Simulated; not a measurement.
Relaxed structure of CH2F2 on the (111) surface of TaC, one molecule per 34.2 Å² (the molecule's atoms stand last):

```
CELL_PARAMETERS angstrom
6.28552 0.00000 0.00000
-3.14276 5.44342 0.00000
0.00000 0.00000 26.67113
ATOMIC_POSITIONS crystal
C 0.16667 0.33333 0.29995
C 0.16667 0.83333 0.29995
C 0.66667 0.33333 0.29995
C 0.66667 0.83333 0.29995
Ta 0.33333 0.16667 0.34806
Ta 0.33333 0.66667 0.34806
Ta 0.83333 0.16667 0.34806
Ta 0.83333 0.66667 0.34806
C 0.50000 0.50000 0.39616
C 0.50000 0.00000 0.39616
C 0.00000 0.50000 0.39616
C 0.00000 0.00000 0.39616
Ta 0.66618 0.33337 0.44563
Ta 0.66619 0.83282 0.44562
Ta 0.16732 0.33365 0.44559
Ta 0.16715 0.83356 0.44529
C 0.83173 0.66587 0.49442
C 0.83307 0.16652 0.49431
C 0.33426 0.66597 0.49461
C 0.33429 0.16826 0.49461
Ta 0.99990 0.50052 0.53752
Ta 0.99993 0.99937 0.53752
Ta 0.49999 0.49999 0.53963
Ta 0.49915 0.99954 0.53763
F 0.61369 0.54672 0.70832
C 0.69125 0.58667 0.66009
F 0.47647 0.48875 0.63004
H 0.78473 0.48375 0.65044
H 0.79792 0.78422 0.65172
```

Method: DFT PBE+D3(BJ), scalar-relativistic, plane waves, PAW. Cutoff 420 eV; k points 4×4×1 on the computed 29-atom cell (Γ-centred); Gaussian smearing, width 0.10 eV; no spin polarisation. The cell repeats along c with a dipole correction in the vacuum.

The slab and the molecular layer are also computed alone at these places.

Question: How does the adsorption energy per molecule split into interaction and deformation?

Answer: E_ads = -0.417 eV: interaction of the rigid parts -0.453 eV, deformation of the slab +0.025 eV, deformation of the molecule with its lateral interactions +0.011 eV.

Question: How much charge moves across the plane at z = 15.60 Å, midway between slab and molecule?

Answer: About 0.04 electrons a cell move down to the slab; half the integral of |Δρ| is 0.29 e.

Wall-clock times, where recorded: PBE+D3(BJ) cell relaxation (2 atoms), 4.9 s; PBE+D3(BJ) single point (3 runs, 5 to 29 atoms), 1.5 to 12 s each; PBE+D3(BJ) relaxation (4 runs, 5 to 29 atoms), 15 s to 10 min each. They ran on 4 threads of various AMD EPYC, Arm Neoverse and Intel Xeon processors. Launch command of the longest: `dft run input.yaml --threads 4 --pin off --max-ram 10240MiB --backend cpu --events-out ev --progress --plain --runs-dir out`. Each time covers all that its run computed. The hosts were shared, so the times are rough. The program was a development build.
